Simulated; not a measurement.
# MnGa4 (Im-3m): equation of state

One table from this session's results is given with a row withheld; the runs are named, their logs left out.

Computed with an electronic-structure code (DFT PBE, scalar-relativistic, plane waves, PAW, unless a step's input says otherwise).

Spin polarisation is switched off on purpose; where the compound carries moments, volume, stiffness and gap are then not the real material's.

**The system as given**

The structure is cubic, space group Im-3m (No. 229). Conventional cell: a = 5.590 Å, b = 5.590 Å, c = 5.590 Å, α = 90.00°, β = 90.00°, γ = 90.00°. Around Mn (site symmetry m-3m) lie 8 Ga at 2.42 Å. Around Ga (site symmetry -3m) lie 2 Mn at 2.42 Å.

Coordinates:

```xyz
5
Lattice="-2.7951 2.7951 2.7951 2.7951 -2.7951 2.7951 2.7951 2.7951 -2.7951" Properties=species:S:1:pos:R:3 pbc="T T T"
Mn    0.0000    0.0000    0.0000
Ga    1.3975    1.3975   -1.3975
Ga    1.3975   -1.3975    1.3975
Ga   -1.3975    1.3975    1.3975
Ga    1.3975    1.3975    1.3975
```

This cell comes from an earlier session at PBE: 17.469 Å³/atom at 0.00 GPa, on a 10×10×10 mesh.

Volume factors to run: 0.980, 1.020, 0.960, 1.040.

The first run:

Input file input.yaml:

```yaml
crystal:
  lattice:
    - [-2.776297875, 2.776297875, 2.776297875]
    - [2.776297875, -2.776297875, 2.776297875]
    - [2.776297875, 2.776297875, -2.776297875]
  atoms:
    - { symbol: Mn, position: [0.0, 0.0, 0.0] }
    - { symbol: Ga, position: [0.0, 0.0, 0.5] }
    - { symbol: Ga, position: [0.0, 0.5, 0.0] }
    - { symbol: Ga, position: [0.5, 0.0, 0.0] }
    - { symbol: Ga, position: [0.5, 0.5, 0.5] }
basis:
  ecutwfc: 420
  ecutrho_ratio: 4
kpoints:
  mp_grid: { grid: [10, 10, 10] }
hamiltonian:
  xc: pbe
scf:
  occupations: { method: gaussian, width: 0.05 }
output:
  forces: true
  stress: true
  eigenvalues: true
```

Launch:

```bash
dft run input.yaml --threads 2 --pin off --max-ram 5120MiB --backend cpu --events-out ev --progress --plain --runs-dir out
```

Among the steps run: Volume × 0.980; Volume × 1.020; At 0.960 of the relaxed volume; At 1.040 of the relaxed volume.

One table of the session follows, with a row left open; its other results are not shown here.

It belongs to the step «The fit». 

| volume (Å³/atom) | energy (meV/atom) | pressure (GPa) |
| --- | --- | --- |
| 16.770 | 8.73 | 4.18 |
| 17.119 | ? | ? |
| 17.469 | 0.00 | 0.00 |
| 17.818 | 1.97 | -1.76 |
| 18.168 | 7.55 | -3.32 |

Estimate the missing values for volume (Å³/atom) = 17.119.

Worked estimate for «energy (meV/atom)». A straight line through the neighbours (16.770, 8.73) and (17.469, 0.00) gives 8.73 + (0.00 − 8.73) × (17.119 − 16.770) / (17.469 − 16.770) = 4.37; a parabola fitted to 3 rows on both sides gives 2.26.

The run gave: energy (meV/atom): 2.09; pressure (GPa): 1.97. In «energy (meV/atom)» the line misses by +2.28 and the parabola by +0.17.

Run times: 5 of the runs behind this (inputs of 5 atoms) needed 3.2 to 30 s of wall time each (median 3.4 s), on 2 threads of Intel Xeon 6975P-C (Granite Rapids). The hosts were shared, and the program was a development build.
